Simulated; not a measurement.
## A series in volume scale on CdTe

All results are calculated. Free energy against uniform scaling of the volume at fixed shape and fractions; periodic cell, basis, potentials, k mesh and filling as listed.

The cell before it is scaled or strained (space group P3_121, No. 152):
```
CdTe
1.0
      4.6240     0.0000     0.0000
     -2.3120     4.0045     0.0000
      0.0000     0.0000    10.5001
Cd Te
3 3
Direct
  0.50612 0.00000 0.33333
  0.00000 0.50612 0.66667
  0.49388 0.49388 0.00000
  0.50264 0.00000 0.83333
  0.00000 0.50264 0.16667
  0.49736 0.49736 0.50000
```

Settings of every row: functional PBEsol; dispersion none; potentials PAW; wave cutoff 510 eV; density cutoff 2040 eV; k mesh 6x6x2; k shift 0x0x0; occupations fermi dirac; smearing width 0.1 eV; spin none.

Limits: coarse k mesh, up to 40 meV an atom off; minimum outside the range; no spin-orbit coupling, which can matter with elements this heavy; the cell comes from a prototype or a list of computed structures and needn't be the stable phase.

| row | volume scale | V (Å³/atom) | energy above lowest point (meV/atom) |
| --- | --- | --- | --- |
| 1 | 0.94 | 30.46 | 0 |
| 2 | 0.96 | 31.109 | 2.6 |
| 3 | 0.98 | 31.757 | ? |
| 4 | 1 | 32.405 | 17.9 |
| 5 | 1.02 | 33.053 | 29.8 |
| 6 | 1.04 | 33.701 | 44.1 |
| 7 | 1.06 | 34.349 | 60.5 |

Question: what energy above lowest point should row 3 give?

Worked fit of energy above lowest point. Take u = (V_r/V)^(2/3) − 1 with V_r = 32.729 Å³ an atom, which is twice the finite (Eulerian) strain; such expansions in the strain, on which the Birch-Murnaghan equation of state is built, carry the rest volume and the bulk modulus. The shown rows have u = 0.04906, 0.03442, 0.00665, -0.00655, -0.01932, -0.03169. Least squares give energy above lowest point = 23.53 − 903.1 × u + 8441 × u² + 3927 × u³ meV/atom; a parabola predicts inner rows, each left out in turn, worse (root mean square 0.079 against 0.0066 meV/atom). All shown rows lie on it to the printed digit. The withheld row has u = 0.0203, so the fit gives 23.53 − 903.1 × (0.0203) + 8441 × (0.0203)² + 3927 × (0.0203)³ = 8.7 meV/atom.

The calculation gave 8.7 meV/atom. The fit meets it to the printed digit.

Cost: 7 timed runs behind this (inputs of 6 atoms) took 12 to 13 s of wall time each (median 12 s), on one thread of Arm Neoverse V2. The hosts were shared, so the times are rough. The program was a development build.
